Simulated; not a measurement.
**Ni3Sn2S2: reading a single point**

```yaml
crystal:
  lattice:
    - [2.70668, 1.56270, 4.35790]
    - [-2.70668, 1.56270, 4.35790]
    - [0.00000, -3.12540, 4.35790]
  atoms:
    - { symbol: Sn, position: [0.50000, 0.50000, 0.50000] }
    - { symbol: S, position: [0.21780, 0.21780, 0.21780] }
    - { symbol: S, position: [0.78220, 0.78220, 0.78220] }
    - { symbol: Ni, position: [0.50000, 0.50000, 0.00000] }
    - { symbol: Ni, position: [0.00000, 0.50000, 0.50000] }
    - { symbol: Ni, position: [0.50000, 0.00000, 0.50000] }
    - { symbol: Sn, position: [0.00000, 0.00000, 0.00000] }
```

Method: r2SCAN, with U = 2.02 eV and J = 0.94 eV on Ni d (all-electron-ortho-atomic projectors), collinear spin; PAW, plane waves to 500 eV, 4×4×4 (shifted by 0.5, 0.5, 0.5 steps) mesh, methfessel-paxton occupations (width 0.0146 eV), atoms fixed.

No atom carries over 0.3 μB, and the net moment is 0.19 μB a cell; the state need not be the lowest.

(1) What does the stress say?

(2) What do density and ELF say about some of the short contacts?

(3) Which atom feels the largest force, and which way?

(4) Metal or insulator?

Origin: a database entry at a rescaled volume. Caveats: the k mesh is coarse if the cell is a metal.

Answers

(1) The pressure is 2.1 GPa (compression positive), so with the atoms held at these fractions the cell would first expand. The principal stresses 1.0, 2.6, 2.6 GPa differ, so its shape would change too.

(2) S–Ni at 2.17 Å: least valence density 0.65 e/Å³ and ELF 0.27 there. Sn–Ni at 2.68 Å: least valence density 0.30 e/Å³ and ELF 0.34 there. Sn–S at 2.85 Å: least valence density 0.24 e/Å³ and ELF 0.28 there. Both are smooth PAW fields, read partly inside the augmentation spheres.

(3) The largest is on S2 (and as large on other atoms): 0.16 eV/Å, components (0.00, 0.00, 0.16). It makes 46° with the line to a nearest neighbour, Ni4 at 2.17 Å.

(4) It is a metal, with about 4.1 states/eV a cell as the mean within 0.25 eV of the Fermi level, mostly Ni d (52 %) and S p (21 %).

Timing: the run behind this (7 atoms in its input) took 89 s (wall time) on one thread (processor not recorded). The program was a development build.
